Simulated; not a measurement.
**Varying the input for LiAg**

The reference input for the program (plane-wave DFT with PAW):

```yaml
crystal:
  lattice:
    - [3.12274033, 0.0, 0.0]
    - [0.0, 3.12274033, 0.0]
    - [0.0, 0.0, 3.12274033]
  atoms:
    - { symbol: Li, position: [0.5, 0.5, 0.5] }
    - { symbol: Ag, position: [0.0, 0.0, 0.0] }
basis:
  ecutwfc: 420
kpoints:
  mp_grid: { grid: [6, 6, 6] }
hamiltonian:
  xc: pbe
scf:
  occupations: { method: gaussian, width: 0.1 }
output:
  forces: true
  stress: true
  eigenvalues: true
```

Command:

```bash
dft run input.yaml --threads 1 --pin off --max-ram 1331MiB --backend cpu --events-out ev --progress --plain --runs-dir out
```

The run converges in 6 SCF iterations on 20 irreducible k-points: pressure 3.16 GPa, no gap.

The inputs are trials, many of them unsound on purpose. Their numbers show the effect of the settings and aren't properties of the material. Each trial's input is given as a difference from the reference's; energies are extrapolated to zero smearing where there is one, and pressure is positive in compression.

Problem. Trial 1:

```diff
 crystal:
   atoms:
-    - { symbol: Ag, position: [0.0, 0.0, 0.0] }
+    - { symbol: Ag2+, position: [0.0, 0.0, 0.0] }
 basis:
-  ecutwfc: 420
+  ecutwfc: 330
 kpoints:
-  mp_grid: { grid: [6, 6, 6] }
+  mp_grid: { kspacing: -0.2 }
 hamiltonian:
+  hubbard: { sites: [{ species: Ag, l: d, u_eff: 4.1 }], projectors: atomic }
 scf:
+  n_extra_bands: 12
+  max_iter: 58
```

What does the program give?

Solution. The program refuses the input:

```text
Error: YAML parse error: error: line 8 column 17: `Ag2+` is not an element symbol (H … Og, case-exact)
```

Next try, with these keys changed back:

```diff
 crystal:
   atoms:
-    - { symbol: Ag2+, position: [0.0, 0.0, 0.0] }
+    - { symbol: Ag, position: [0.0, 0.0, 0.0] }
```

The program refuses the input:

```text
Error: invalid value for `kpoints.mp_grid.kspacing`: must be finite and > 0; got -0.2 Å⁻¹
```

Next try, with these keys changed back:

```diff
 kpoints:
-  mp_grid: { kspacing: -0.2 }
+  mp_grid: { grid: [6, 6, 6] }
```

The run converges in 7 SCF iterations on 20 irreducible k-points: pressure 3.71 GPa, no gap. It warns that the cutoff lies under the recommended one, 420 eV for these potentials; that the count of filled bands differs between k-points. Under a U the state reached may not be the lowest.

Problem. Trial 2:

```diff
 hamiltonian:
+  hubbard: { sites: [{ species: Ag, l: d, u: 6.3, j: 0.41 }] }
 scf:
+  max_iter: 100
+magnetization:
+  spin_polarized: true
+  initial_magnetization: 3.0
+  spin_locking: { lock_magnetization: hard }
```

What happens?

Solution. The run converges in 22 SCF iterations on 40 irreducible k-points: pressure 29.66 GPa, no gap, cell moment 3.00 μB. It warns that the count of filled bands differs between k-points; that the SCF threshold is loose for the stress.

Problem. Trial 3:

```diff
 crystal:
+  symmetry: { detect: true }
-basis:
-  ecutwfc: 420
+basis: {}
 scf:
-  occupations: { method: gaussian, width: 0.1 }
+  occupations: { method: cold, width: 0.42 }
+  convergence: { dr2_threshold: "1e-3 eV" }
```

What does the program give?

Solution. The run converges in 2 SCF iterations on 20 irreducible k-points: energy 0.19 meV per atom above the reference, pressure 2.91 GPa, no gap. It warns that the SCF threshold is loose for the forces; that not every printed level is settled; that the SCF threshold is loose for the stress.